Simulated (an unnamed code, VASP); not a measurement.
This is a calculation of HfB2 for VASP 6.6.1.

Contents of INCAR:

```
SYSTEM = HfB2
ALGO = Normal ; EDIFF = 1E-6
ENCUT = 520 ; GGA = PS
ISIF = 2 ; ISMEAR = -1
IVDW = 13 ; LASPH = .TRUE.
LCHARG = .FALSE. ; LREAL = .FALSE.
LWAVE = .FALSE. ; NBANDS = 15
NELM = 80 ; PREC = Accurate
SIGMA = 0.1
```

File KPOINTS:

```
k-points
0
G
  10 10 8
  0 0 0
```

The input POSCAR:

```
HfB2
1.0
    3.1400000000      0.0000000000      0.0000000000
   -1.5700000000      2.7193197679      0.0000000000
    0.0000000000      0.0000000000      3.4800000000
Hf B
1 2
Direct
    0.0000000000      0.0000000000      0.0000000000
    0.6666666667      0.3333333333      0.5000000000
    0.3333333333      0.6666666667      0.5000000000
```

Potentials or basis: VASP PAW PBE potentials, release 64 (Hf_pv, B).

The run is started by

```bash
$ cat potpaw_PBE.64/Hf_pv/POTCAR potpaw_PBE.64/B/POTCAR > POTCAR
$ mpirun -np 1 vasp_std > vasp.out
```

Q: Translate it to the unnamed code. Potentials there: unnamed-code PAW.

A: As run (the cutoff follows the program's own potentials):

input.yaml

```yaml
crystal:
  lattice:
    - [3.14, 0.0, 0.0]
    - [-1.57, 2.7193197679, 0.0]
    - [0.0, 0.0, 3.48]
  atoms:
    - { symbol: Hf, position: [0.0, 0.0, 0.0] }
    - { symbol: B, position: [0.6666666667, 0.3333333333, 0.5] }
    - { symbol: B, position: [0.3333333333, 0.6666666667, 0.5] }
hamiltonian:
  xc: pbesol
  pseudopotentials: { kind: paw }
  dispersion: d4
kpoints:
  mp_grid: { grid: [10, 10, 8] }
scf:
  occupations: { method: fermi_dirac, width: 0.1 }
output:
  forces: true
  stress: true
  eigenvalues: true
```

Potentials or basis: unnamed-code PAW.

Launch:

```console
$ dft run input.yaml --threads 2 --pin off --max-ram 5632MiB --backend cpu --events-out ev --progress --plain --runs-dir out
```

Both were run:

|  | VASP | unnamed code | unnamed code less VASP |
| --- | --- | --- | --- |
| gap on the k mesh at the Fermi level (eV) | none | none | - |
| pressure (GPa) | -7.7 | -7.6 | +0.12 |
| largest component of the traceless stress (GPa) | 1.25 | 1.42 | +0.174 |
| dispersion energy (meV/atom) | -178.0 | -178.2 | -0.12 |

A gap of «none» marks a metal or a gap that the smearing closes. The two sets of potentials don't hold the same shells in valence.

Caveats: pairwise dispersion overbinds metals, which lowers pressure and volume; the PAW data sets were made with another functional, which shifts forces and pressure a little (VASP); the PAW data sets come from PBE, with cores solved anew for the run's functional, which leaves a small shift of forces and pressure (unnamed code). The runs have no spin-orbit coupling, so splittings on Hf are missing.

Run times:

|  | VASP | unnamed code |
| --- | --- | --- |
| wall time | not given | 0.83 s |
| run on | 1 core | 2 threads |
| processor | AMD EPYC 7R43 (Zen 3) | Intel Xeon 6975P-C (Granite Rapids) |
| launch command | `mpirun -np 1 vasp_std > vasp.out` | `dft run input.yaml --threads 2 --pin off --max-ram 5632MiB --backend cpu --events-out ev --progress --plain --runs-dir out` |

Each time is that of a single run on a host shared with other jobs, which can slow it. A run may also have computed things that aren't shown. The unnamed code was a development build.
